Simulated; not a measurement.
Crystal: TlBr.

```xyz
2
Lattice="3.9800 0.0000 0.0000 0.0000 3.9800 0.0000 0.0000 0.0000 3.9800" Properties=species:S:1:pos:R:3 pbc="T T T"
Tl    0.0000    0.0000    0.0000
Br    1.9900    1.9900    1.9900
```

- Program: an electronic-structure code
- Task: relaxation of cell and atoms
- Functional: PBE
- Potentials or basis: all-electron LAPW, scalar-relativistic
- Basis error allowed: 0.001 eV/atom
- k mesh: 7 × 7 × 7
- Occupations: fermi-dirac, width 0.05 eV
- Spin: no spin polarisation

At the start: volume 31.52 Å³/atom.

Task: How do energy, volume and symmetry change on relaxing?

Result: Over 4 steps the energy falls by 6.4 meV/atom and the volume is 33.20 Å³/atom (+5.3 %); space group Pm-3m (No. 221, to 0.05 Å).

The path:
```
step  energy change (eV)  largest force (eV/Å)  volume (Å³)
   1              0.0000                0.0000        63.04
   2             -0.0103                0.0000        64.97
   3             -0.0127                0.0000        66.40
   4             -0.0127                0.0000        66.40
```

Final structure:
```
Tl Br
1.0
     4.04934    0.00000    0.00000
     0.00000    4.04934    0.00000
     0.00000    0.00000    4.04934
Tl Br
1 1
Direct
  0.00000 0.00000 0.00000
  0.50000 0.50000 0.50000
```

Run time: the PBE cell relaxation behind this (2 atoms in its input) needed 16 s on one thread of Arm Neoverse V1, with a peak memory of 0.28 GiB. Command: `dft run input.yaml --threads 1 --pin off --max-ram 3072MiB --backend cpu --events-out ev --progress --plain --runs-dir out`. The host was shared, so the time is rough. The program was a development build.
